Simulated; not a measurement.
Level of theory: DFT PBE, scalar-relativistic, plane waves, PAW. Settings: cutoff 420 eV, Γ-centred meshes no coarser than 0.19 Å⁻¹ for metals and 0.3 Å⁻¹ for insulators (2π included), Gaussian smearing.

All energies are static (0 K, no zero-point motion). The comparison covers the computed candidates alone. The k mesh leaves about 4 meV/atom of noise in metals. No run is spin-polarised.

Which is lower for Cu3N, the ReO3 or the Na3As structure, and by how much?

The ReO3 structure, by 431 meV/atom. It takes 14.0 Å³/atom against 11.0.

Cost: 6 of the runs behind this took 4.4 s to 2.3 min of wall time each (median 25 s), on one thread of various AMD EPYC, Arm Neoverse and Intel Xeon processors (where recorded). Some shared hosts; development build.
